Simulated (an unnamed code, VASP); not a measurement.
## InP: VASP beside the unnamed code

INCAR

```
PREC     = Accurate       # precision mode
ENCUT    = 520            # plane-wave cutoff, eV
EDIFF    = 1E-6           # SCF threshold, eV
ISMEAR   = 0              # smearing method
SIGMA    = 0.05           # smearing width, eV
LREAL    = F              # projectors in reciprocal space
LASPH    = T              # aspherical terms in the spheres
NELM     = 100            # most SCF steps
ALGO     = Fast           # electronic algorithm
ISIF     = 2              # what is computed and relaxed
LWAVE    = F              # write WAVECAR
LCHARG   = F              # write CHGCAR
GGA      = PS             # functional
NBANDS   = 26             # bands
```

The input KPOINTS:

```
regular mesh
0
Gamma
  9 9 4
```

Contents of POSCAR:

```
InP
1.0
    4.1486853876      0.0000000000      0.0000000000
   -2.0743426938      3.5928669380      0.0000000000
    0.0000000000      0.0000000000      6.8109862059
In P
2 2
Direct
    0.6965870622      0.3931741245      0.4761457002
    0.3034129378      0.6068258755      0.0243031902
    0.6398709492      0.2797418984      0.8685093960
    0.3601290508      0.7202581016      0.3810437136
```

Input for the unnamed code:

```yaml
crystal:
  lattice:
    - [4.1486853876, 0.0, 0.0]
    - [-2.0743426938, 3.592866938, 0.0]
    - [0.0, 0.0, 6.8109862059]
  atoms:
    - { symbol: In, position: [0.6965870622, 0.3931741245, 0.4761457002] }
    - { symbol: In, position: [0.3034129378, 0.6068258755, 0.0243031902] }
    - { symbol: P, position: [0.6398709492, 0.2797418984, 0.868509396] }
    - { symbol: P, position: [0.3601290508, 0.7202581016, 0.3810437136] }
basis:
  ecutwfc: 420
kpoints:
  mp_grid: { grid: [9, 9, 4] }
hamiltonian:
  xc: pbesol
scf:
  occupations: { method: gaussian, width: 0.05 }
output:
  forces: true
  stress: true
  eigenvalues: true
```

Change from the starting cell: mode 5 frozen in at +0.215 Å and mode 6 at -0.164 Å (largest displacements).

Alike in both runs: task single point; functional PBEsol; k mesh 9 × 9 × 4; occupations gaussian, width 0.05 eV; no spin polarisation.

|  | VASP | unnamed code |
| --- | --- | --- |
| version | VASP 6.6.1 | unnamed code |
| potentials or method | VASP PAW PBE potentials, release 64 (In_d, P) | scalar-relativistic, plane waves, PAW |
| plane-wave cutoff (eV) | 520 | 420 |
| valence electrons in the cell | 36 | 36 |

VASP gave:

| Property | Result |
| --- | --- |
| gap on the k mesh at the Fermi level (eV) | 0.38 |
| least direct gap on the mesh (eV) | 0.38 |
| pressure (GPa) | 0.0 |
| largest component of the traceless stress (GPa) | 0.64 |
| rms of the force components (eV/Å) | 0.686 |

What did the unnamed code give for the same quantities?

gap on the k mesh at the Fermi level (eV): 0.38; least direct gap on the mesh (eV): 0.38; pressure (GPa): 0.1; largest component of the traceless stress (GPa): 0.64; rms of the force components (eV/Å): 0.687.

Atom by atom the forces differ by 0.002 eV/Å (rms over components).

Caveats: the PAW data sets were made with another functional, which shifts forces and pressure a little (VASP); spin-orbit coupling is left out, which moves the levels of the heavy elements; an odd mesh through Γ misses points on the zone boundary, where band edges often lie.

Cost of the runs:

|  | VASP | unnamed code |
| --- | --- | --- |
| wall time | not given | 20 s |
| run on | 1 core | 1 thread |
| processor | Intel Xeon 6975P-C (Granite Rapids) | Arm Neoverse V1 |
| launch command | `mpirun -np 1 vasp_std > vasp.out` | `dft run input.yaml --threads 1 --pin off --max-ram 2048MiB --backend cpu --events-out ev --progress --plain --runs-dir out` |

Each time is that of a single run on a host shared with other jobs, which can slow it. A time includes anything else that the run computed. The unnamed code was a development build.
